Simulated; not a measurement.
Crystal: AlRh.

```
Rh Al
1.0
     2.97732    0.00000    0.00000
     0.00000    2.97732    0.00000
     0.00000    0.00000    2.97732
Rh Al
1 1
Direct
  0.50000 0.50000 0.50000
  0.00000 0.00000 0.00000
```

The cell comes from a database or a generator and needn't be the stable form of this composition.

A run of the program on this cell left the log below. Logs are shortened: lines on timing, memory, paths and dates and some standing lists are left out, and cuts for length are marked.

```text
Warning: RAYON_NUM_THREADS=2 ignored (pool sized by the plan → 2); use --threads N
Engine: dft, aarch64-unknown-linux-gnu
Pseudopotentials: kind: paw
Pseudopotential: Rh, paw, valence charge 17, recommended cutoff 420 eV (normal), Rh.paw
Pseudopotential: Al, paw, valence charge 3, recommended cutoff 420 eV (normal), Al.paw
Functional definition: PBE
  parameter kappa = 0.804
  parameter beta = 0.06672455060314922
  exchange = pbe_x(kappa = kappa, mu = beta*pi^2/3)
  correlation = pbe_c(beta = beta)
Crystal: 2 atoms, lattice volume = 26.392 Å³
Basis set: ecut = 420 eV, 485 PW (Γ), exchange–correlation on 40×40×40 points (8 copies of the dense FFT grid, shifted against one another)
Bands: 14, of which v1, the nominal top of the filled ones, is band 10 counted from 1 (9 counted from 0)
Symmetry: 48 space group operations
Space group: Pm-3m (ITA 221), of the structure as read, at distance tolerance 3.0e-5 Å
k-points: 35 of 729
Non-local potential: Rh, projectors of the file, l = 0: 3, l = 1: 2, l = 2: 2, l = 3: 1
Non-local potential: Al, projectors of the file, l = 0: 2, l = 1: 2, l = 2: 1
PAW form: soft (Blöchl's): semilocal exchange-correlation on the pseudo side does not see the compensation charge
PAW one-centre angular grid: Rh, 590 points (default); XC on 64 Gauss nodes
PAW one-centre angular grid: Al, 110 points (default); XC on 64 Gauss nodes
Initial density: superposition of atomic densities (neutral atoms: chi_scale 0, normalization atom), corrected by the library's trained network
Initial wavefunctions: pseudopotential atomic-orbital guess
Functional: x = pbe(κ = 0.804, μ = 0.2195149727645171), c = pbe(β = 0.06672455060314922)
SCF iter   1: F=—  HF=-6942.538064 eV  |F-HF|=—  |Δ(HF+E_count)|=         —  Δρ=2.29e-3  dr2=8.27e-4  ethr=1.77e-3  ⟨swp⟩=5.5  Hψ=2489  notcnv=0
preconditioner: auto → none  [insulator: Δε(μ)=0.251 eV  Ē_g=9.341 eV  σ=0.025 eV  W_gap=0.83  n_scr=6 (ndim 8)  ℏωp=25.0 eV  f_vac=0.000  D(μ)=0.93/eV (n_scr^D=6)  ε∞_Penn≈8.2]
SCF iter   2: F=—  HF=-6942.538667 eV  |F-HF|=—  |Δ(HF+E_count)|=   6.03e-4  Δρ=8.97e-4  dr2=6.27e-5  ethr=4.14e-6  ⟨swp⟩=2.1  Hψ=1048  notcnv=0
SCF iter   3: F=—  HF=-6942.538641 eV  |F-HF|=—  |Δ(HF+E_count)|=   2.54e-5  Δρ=2.49e-4  dr2=3.84e-6  ethr=3.13e-7  ⟨swp⟩=2.0  Hψ=702  notcnv=0
iter 4 did not close the SCF: its close was put off for the readings that it lacked (scf_convergence_deferred on its scf_iter line)
SCF iter   4: F=-6942.538649 eV  HF=-6942.538649 eV  |F-HF|=3.63e-8  |Δ(HF+E_count)|=   7.58e-6  Δρ=1.93e-5  dr2=2.02e-8  ethr=1.92e-8  ⟨swp⟩=2.6  Hψ=822  notcnv=0
iter 5 did not close the SCF: its close was put off for the readings that it lacked (scf_convergence_deferred on its scf_iter line)
SCF iter   5: F=-6942.538649 eV  HF=-6942.538649 eV  |F-HF|=2.16e-10  |Δ(HF+E_count)|=   3.91e-8  Δρ=2.18e-6  dr2=4.61e-10  ethr=1.01e-10  ⟨swp⟩=2.0  Hψ=716  notcnv=0
SCF iter   6: F=-6942.538649 eV  HF=-6942.538649 eV  |F-HF|=5.46e-12  |Δ(HF+E_count)|=  3.09e-11  Δρ=2.25e-7  dr2=8.69e-12  ethr=2.30e-12  ⟨swp⟩=4.1  Hψ=2313  notcnv=0
SCF 1 converged in 6 iterations: F = -6942.538649 eV  dr2 = 8.69e-12
  greatest PAW one-centre occupation: 1.000 electrons in one spin orbital (limit 2), on the Rh atom at site 0 (counted from 0), in its partial waves of l = 0
SCF converged after 6 iterations
Free energy (F): -6942.538649 eV
Harris-Foulkes:  -6942.538649 eV  (|F-HF|=5.46e-12)
Internal energy: -6942.538358 eV  (E = F + TS)
E sigma→0 (E₀):  -6942.538503 eV
Entropy (-TS):   -0.000291 eV (-0.145 meV/atom)
Fermi energy:    16.989727 eV
--- Per-component energies (eV) ---
  E_band       = -144.844573
  E_kinetic    = 603.165868
  E_local      = -2171.592954  (includes V_loc(G=0)·N_el)
  E_nonlocal   = 364.794193
  E_hartree    = 823.089877
  E_xc         = -264.337459
  E_vxc        = -311.131364  (∫ρ·V_xc dr)
  E_paw        = -4055.213424  (= ΣΔE_a)
  E_vpaw       = -276.260810  (= ΣTr[D̂ρ^β])
  E_aug_tail   = 0.000872  (compensation charges beyond the density's cutoff)
  E_ewald      = -2242.445331
  E_smearing   = -0.000291  (= −TS)
  E_closure    = 0.000000  (closes the sum)
  Σ components = -6942.538649   (vs F -6942.538649, Δ=0.00e0)
--- Forces (eV/Å), atoms counted from 1 ---
  atom   1  Rh     0.00000000    -0.00000000     0.00000000
  atom   2  Al    -0.00000000     0.00000000     0.00000000
  max |Σ_I F_I| component: 3.96e-29 eV/Å
--- Stress (GPa, compression-positive) ---
        4.832890      -0.000000       0.000000
       -0.000000       4.832890       0.000000
        0.000000       0.000000       4.832890
  P = ⅓ Tr σ = 4.8329 GPa (48.329 kbar)
--- Band table (eV; the first three rows and the last of 35) ---
  k-point 0: bands = ["-61.7426", "-29.6108", "-29.6108", "-29.6108", "6.2732", "12.1435", "12.1435", "15.3964", "15.3964", "15.3964", "22.1739", "22.1739", "22.1739", "26.6386"]
  k-point 1: bands = ["-61.7414", "-29.6282", "-29.6093", "-29.6093", "6.5064", "12.2164", "12.2189", "15.1718", "15.1718", "15.4203", "20.9971", "22.5886", "22.5886", "26.2488"]
  k-point 2: bands = ["-61.7383", "-29.6724", "-29.6057", "-29.6057", "7.1830", "12.3024", "12.4099", "14.6773", "14.6773", "15.4814", "19.1385", "23.6554", "23.6554", "25.3381"]
  k-point 34: bands = ["-61.7130", "-29.7232", "-29.7229", "-29.7229", "11.1145", "11.3183", "11.3183", "16.3355", "16.3355", "18.7894", "19.2646", "20.1689", "20.1689", "24.0679"]
```

Problem. What input gives this log?

Solution. Single point with PBE, no spin polarisation. The files as run (others can give the same):

input.yaml
```yaml
crystal:
  lattice:
    - [2.97732247, 0.0, 0.0]
    - [0.0, 2.97732247, 0.0]
    - [0.0, 0.0, 2.97732247]
  atoms:
    - { symbol: Rh, position: [0.5, 0.5, 0.5] }
    - { symbol: Al, position: [0.0, 0.0, 0.0] }
hamiltonian:
  xc: pbe
  pseudopotentials: { kind: paw }
kpoints:
  mp_grid: { grid: [9, 9, 9] }
scf:
  occupations: { method: gaussian, width: 0.025 }
output:
  forces: true
  stress: true
  eigenvalues: true
  write_density: true
  write_potential: true
  elf: true
  volumetric_format: npy
```

Potentials or basis: built-in PAW.
Launch:
```console
$ dft run input.yaml --threads 2 --pin off --max-ram 5632MiB --backend cpu --events-out ev --progress --plain --runs-dir out
```

Timing: the PBE single point behind this (2 atoms in its input) took 0.8 s on 2 threads of Arm Neoverse V1, with a peak memory of 0.27 GiB. The host was shared, so the time is rough. The program was a development build.
